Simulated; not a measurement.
**HPbBrO, one structure, two calculations**

Cell: a structure deposited in the COD whose atoms were relaxed with PBE, the cell held.

Space group Pnma (No. 62); a = 7.3905, b = 4.0880, c = 10.0209 Å.

```
site  Wyckoff  site symmetry       x       y       z
   H       4c            .m.  0.2940  0.2500  0.3845
  Pb       4c            .m.  0.1973  0.2500  0.0861
  Br       4c            .m.  0.0541  0.7500  0.3212
   O       4c            .m.  0.3763  0.2500  0.4606
```

One atom of each set is listed.

First run. Method: Kohn–Sham DFT, PBE, plane waves and PAW, scalar-relativistic, 420 eV cutoff, Γ-centred 3×6×3 k-points, Fermi–Dirac smearing 0.02 eV.

```json
{"site": "H", "V_zz (10²¹ V/m²)": "4.14", "η": "0.01"}
{"site": "Pb", "V_zz (10²¹ V/m²)": "13.58", "η": "0.59"}
{"site": "Br", "V_zz (10²¹ V/m²)": "4.03", "η": "0.43"}
{"site": "O", "V_zz (10²¹ V/m²)": "10.05", "η": "0.05"}
```

Second run. The same atoms and settings, except that the functional is r2SCAN and the cutoff is 500 eV.

**Question.** What does the second run give?

**Answer.** 

```json
{"site": "H", "V_zz": "4.07", "η": "0.01", "change of V_zz": "-0.07"}
{"site": "Pb", "V_zz": "14.40", "η": "0.68", "change of V_zz": "+0.82"}
{"site": "Br", "V_zz": "4.24", "η": "0.39", "change of V_zz": "+0.21"}
{"site": "O", "V_zz": "10.62", "η": "0.05", "change of V_zz": "+0.57"}
```

The largest change of V_zz is on Pb, from 13.58 to 14.40. In per cent, |V_zz| changes by -2 on H, +6 on Pb, +5 on Br, +6 on O (all sites that start above 0.5).

Spin–orbit coupling is left out, which by the program's warning shifts gradients at and beside heavy atoms such as Pb by some per cent, and by up to a factor of two.
For the second run: The largest force is 0.4 eV/Å, so the atoms aren't at the calculated equilibrium and relaxing them would move these values.

Cost: of two timed runs behind this (inputs of 16 atoms), the shorter took 29 s of wall time and the longer 50 s, on one thread of Intel Xeon Platinum 8559C (Emerald Rapids). Launch command: `dft run input.yaml --threads 1 --pin off --max-ram 3072MiB --backend cpu --events-out ev --progress --plain --runs-dir out`. The hosts were shared with other jobs. The program was a development build.
